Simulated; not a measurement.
# GdNi, settings compared

Input:

```yaml
crystal:
  lattice:
    - [1.91803588, 5.26216038, 0.0]
    - [3.83607176, -10.52432076, 0.0]
    - [0.0, 0.0, -4.28588113]
  atoms:
    - { symbol: Gd, position: [0.14, 0.43, 0.75], spin: 7.0 }
    - { symbol: Gd, position: [0.14, 0.93, 0.75], spin: -7.0 }
    - { symbol: Gd, position: [0.86, 0.07, 0.25], spin: 7.0 }
    - { symbol: Gd, position: [0.86, 0.57, 0.25], spin: -7.0 }
    - { symbol: Ni, position: [0.428, 0.286, 0.75] }
    - { symbol: Ni, position: [0.428, 0.786, 0.75] }
    - { symbol: Ni, position: [0.572, 0.214, 0.25] }
    - { symbol: Ni, position: [0.572, 0.714, 0.25] }
kpoints:
  mp_grid: { grid: [5, 3, 4], shift: [0, 0, 0] }
magnetization:
  spin_polarized: true
scf:
  occupations: { method: fermi_dirac }
hamiltonian:
  pseudopotentials: { kind: paw }
  xc: pbe
basis:
  ecutwfc: 420
output:
  forces: true
  stress: true
  eigenvalues: true
  write_density: true
  write_potential: true
  elf: true
  volumetric_format: npy
```

The command:

```bash
dft run input.yaml --threads 1 --pin off --max-ram 2560MiB --backend cpu --events-out ev --progress --plain --runs-dir out
```

Origin of the cell: a database entry, scaled a little.

The smearing width isn't typed, so it takes its default of 0.1 eV.

Output of this run (shortened):

```
Pseudopotentials: kind: paw
Pseudopotential: Gd, paw, valence charge 18, recommended cutoff 420 eV (normal), Gd.paw
Pseudopotential: Ni, paw, valence charge 18, recommended cutoff 420 eV (normal), Ni.paw
Functional definition: PBE
  exchange = pbe_x(kappa = kappa, mu = beta*pi^2/3)
  correlation = pbe_c(beta = beta)
Crystal: 8 atoms, lattice volume = 173.030 Å³
Basis set: ecut = 420 eV, 3361 PW (Γ), exchange–correlation on 80×150×60 points (8 copies of the dense FFT grid, shifted against one another)
Bands: 104, of which v1, the nominal top of the filled ones, is band 72 counted from 1 (71 counted from 0)
Symmetry: 4 space group operations
Space group: P21/m (ITA 11), of the structure as read, at distance tolerance 5.6e-5 Å
Magnetic group: BNS 11.55 (UNI 62), of the structure as read, at distance tolerance 5.6e-5 Å
[… 8 lines left out …]
Starting magnetic order: antiferromagnet; a translation exchanges its spin sublattices: spin-degenerate at every k-point
Functional: x = pbe(κ = 0.804, μ = 0.219515), c = pbe(β = 0.066725)
the translation (0, 0.5, 0) carries every atom to within crystal.symmetry.tolerance of an atom of its element with the starting moment reversed, but both spin channels are solved: the dense FFT box has an odd point count along it
SCF iter   1: F=—  HF=-60683.946738 eV  Δρ=2.83e-2  dr2=6.43e0  dr2_m=5.00e-1  M=-0.000 μB ∫|m|=28.115 μB  defer=128
SCF iter   2: F=—  HF=-60687.179096 eV  Δρ=2.46e-2  dr2=5.52e0  dr2_m=3.90e-1  M=-0.000 μB ∫|m|=28.237 μB  defer=134
SCF iter   3: F=—  HF=-60691.356830 eV  Δρ=1.28e-2  dr2=1.97e0  dr2_m=3.91e-2  M=-0.000 μB ∫|m|=28.657 μB  defer=132
SCF iter   4: F=—  HF=-60689.945873 eV  Δρ=7.85e-3  dr2=2.20e-1  dr2_m=8.72e-3  M=0.000 μB ∫|m|=28.961 μB  defer=132
SCF iter   5: F=—  HF=-60690.965149 eV  Δρ=5.42e-3  dr2=1.17e-1  dr2_m=9.30e-4  M=0.000 μB ∫|m|=28.950 μB  defer=132
[… 7 lines left out …]
SCF iter  13: F=—  HF=-60691.042950 eV  Δρ=8.18e-6  dr2=3.00e-7  dr2_m=2.67e-8  M=-0.000 μB ∫|m|=28.985 μB  defer=132
SCF iter  14: F=—  HF=-60691.042950 eV  Δρ=5.93e-6  dr2=2.26e-7  dr2_m=1.15e-8  M=-0.000 μB ∫|m|=28.985 μB  defer=132
SCF iter  15: F=—  HF=-60691.042950 eV  Δρ=4.71e-6  dr2=1.13e-7  dr2_m=6.01e-10  M=-0.000 μB ∫|m|=28.985 μB  defer=132
SCF iter  16: F=—  HF=-60691.042950 eV  Δρ=2.67e-6  dr2=3.93e-8  dr2_m=2.79e-10  M=-0.000 μB ∫|m|=28.985 μB  defer=132
SCF iter  17: F=-60691.042950 eV  HF=-60691.042950 eV  Δρ=2.82e-6  dr2=4.95e-8  dr2_m=2.55e-10  M=-0.000 μB ∫|m|=28.986 μB
SCF 1 converged in 17 iterations: F = -60691.042950 eV  dr2 = 4.95e-8
SCF converged after 17 iterations
Magnetization: -0.0000 μB (72.0000 up, 72.0000 down)
Absolute magnetization: 28.9887 μB (∫|ρ↑−ρ↓|, with the PAW one-centre terms)
Spin contamination: 14.1254 ħ² per cell (⟨S²⟩ above its minimum at these occupations)
Per-site moments (μB) at R_I (Å): [(6.983921, 1.213684), (-6.983922, 1.213684), (6.983921, 1.213684), (-6.983922, 1.213684), (-0.039661, 1.082680), (0.039662, 1.082680), (-0.039661, 1.082680), (0.039662, 1.082680)]
Free energy (F): -60691.042950 eV
Harris-Foulkes:  -60691.042950 eV  (|F-HF|=4.97e-8)
Internal energy: -60690.792197 eV  (E = F + TS)
E sigma→0 (E₀):  -60690.917574 eV
Entropy (-TS):   -0.250752 eV (-31.344 meV/atom)
Fermi energy:    13.821931 eV
--- Per-component energies (eV) ---
  E_band       = -1420.534399
  E_kinetic    = 2743.341685
  E_local      = -25513.763093  (includes V_loc(G=0)·N_el)
  E_nonlocal   = 3714.644283
  E_hartree    = 10812.814561
  E_xc         = -1268.204894
  E_vxc        = -1443.427008  (∫ρ·V_xc dr)
  E_paw        = -32332.812433  (= ΣΔE_a)
  E_vpaw       = -2546.933365  (= ΣTr[D̂ρ^β])
  E_aug_tail   = 0.002003  (compensation charges beyond the density's cutoff)
  E_ewald      = -18846.814309
  E_smearing   = -0.250752  (= −TS)
  Σ components = -60691.042950   (vs F -60691.042950, Δ=0.00e0)
[… 4 lines left out …]
  atom   4  Gd     0.017890     0.174274     0.000000
  atom   5  Ni     0.003670     0.100008     0.000000
  atom   6  Ni     0.003672     0.100007     0.000000
  atom   7  Ni    -0.003670    -0.100008     0.000000
  atom   8  Ni    -0.003672    -0.100007     0.000000
  max |Σ_I F_I| component: 1.39e-17 eV/Å
--- Stress (GPa, compression-positive) ---
       -3.284866       0.059472       0.000000
        0.059472      -3.314443       0.000000
        0.000000       0.000000      -3.062017
  P = ⅓ Tr σ = -3.2204 GPa (-32.204 kbar)
```

The same input was run again with these changes:

1. `hamiltonian.hubbard` default → { sites: [{ species: Gd, l: f, u_eff: 6.0 }], double_counting: amf }; `scf.lower_state_search` default → light; `scf.occupations.method` fermi_dirac → methfessel_paxton; `scf.occupations.width` default → 0.15
2. `hamiltonian.xc` misspelt as xcs; `scf.max_iter` default → 75

```tsv
run	end	SCF iterations	P (GPa)	max force component (eV/Å)	moment (μB)	ΔE(σ→0) (meV/atom)
base	converged	17	-3.22	0.174	0.00	0
1	converged	20	-3.30	0.160	0.00	–
2	input refused	0	–	–	–	–
```

Energies are compared only where functional, datasets, charge and starting cell are the same.

Caveats of the base run: f shells without a U or exact exchange are poorly placed; no spin-orbit coupling, though heavy elements are present; one start, so the magnetic state may not be the lowest; the k mesh is coarse if the cell is a metal.

Time of the base run: 2.8 min on 1 thread of Arm Neoverse V1, on a shared host, peak memory 0.98 GiB, from the program's own first density.
